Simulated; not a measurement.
K2ZnCl4: do the settings matter for the field gradients?

Cell: an entry of the Crystallography Open Database (COD; perhaps a calculated or model structure), taken as it stands.

```
K Zn Cl
1.0
     9.04600    0.00000    0.00000
     0.00000    6.88200    0.00000
     0.00000    0.00000   12.57900
K Zn Cl
8 4 16
Direct
  0.63030 0.75000 0.58270
  0.36970 0.25000 0.41730
  0.13030 0.75000 0.91730
  0.86970 0.25000 0.08270
  0.48240 0.75000 0.18220
  0.51760 0.25000 0.81780
  0.98240 0.75000 0.31780
  0.01760 0.25000 0.68220
  0.22730 0.75000 0.57350
  0.77270 0.25000 0.42650
  0.72730 0.75000 0.92650
  0.27270 0.25000 0.07350
  0.32630 0.01130 0.65050
  0.67370 0.51130 0.34950
  0.82630 0.48870 0.84950
  0.17370 0.98870 0.15050
  0.67370 0.98870 0.34950
  0.32630 0.48870 0.65050
  0.17370 0.51130 0.15050
  0.82630 0.01130 0.84950
  0.97720 0.75000 0.57970
  0.02280 0.25000 0.42030
  0.47720 0.75000 0.92030
  0.52280 0.25000 0.07970
  0.31660 0.75000 0.40730
  0.68340 0.25000 0.59270
  0.81660 0.75000 0.09270
  0.18340 0.25000 0.90730
```

Atom numbers follow the list; atoms alike are taken as one site, whose name carries the number of the first.

Reference run. Computed with an electronic-structure code: DFT, PBE, plane waves and PAW, scalar-relativistic, 420 eV cutoff, Γ-centred 3×4×3 k-points, Fermi–Dirac smearing 0.02 eV.

(1) The input is changed as follows: `kpoints.mp_grid.grid`: [3, 4, 3] → [1, 1, 1]; `scf.max_iter`: not typed → 50. What happens to V_zz (10²¹ V/m²) and η?

Results:

(1) 

| site | atom | V_zz reference | η reference | V_zz changed | η changed |
| --- | --- | --- | --- | --- | --- |
| K1 | 1 | 0.69 | 0.63 | 1.13 | 0.89 |
| K5 | 5 | 1.03 | 0.73 | -0.72 | 0.85 |
| Zn | 9 | 0.52 | 0.08 | -1.90 | 0.49 |
| Cl13 | 13 | 9.89 | 0.17 | 9.22 | 0.37 |
| Cl21 | 21 | 11.82 | 0.04 | 12.15 | 0.17 |
| Cl25 | 25 | 9.91 | 0.09 | 10.91 | 0.09 |

The largest change of V_zz along a kept axis is on Cl25, from 9.91 to 10.91. The whole tensor moves most on Cl13, by 3.28 along its most changed direction. In per cent, |V_zz| changes by +63 on K, -7 to +10 on Cl (all sites that start above 0.5, bar those whose gradient vanishes or changes sign or whose main axis turns by over 40°). Where |V_zz| stays above 0.1 and the axes keep their order, η moves most on Cl13, from 0.17 to 0.37. On Cl25, K1 V_xx and V_yy change places (or their axes turn by over 50°), so the two values of η hide a larger change. On K5, Zn the largest principal value lies along another axis in the second run, so the two V_zz can't be compared directly. SCF iterations: 7 and 8. The changed input holds the Γ point alone as its k-mesh, so its numbers aren't properties of the crystal.

On the reference run: The largest force is 0.4 eV/Å, so the atoms aren't at the calculated equilibrium and relaxing them would move these values.

Of two timed runs behind this (inputs of 28 atoms), the shorter took 13 s of wall time and the longer 2.1 min, on one thread of Arm Neoverse V2. Launch command: `dft run input.yaml --threads 1 --pin off --max-ram 3072MiB --backend cpu --events-out ev --progress --plain --runs-dir out`. The hosts were shared, and the program was a development build.
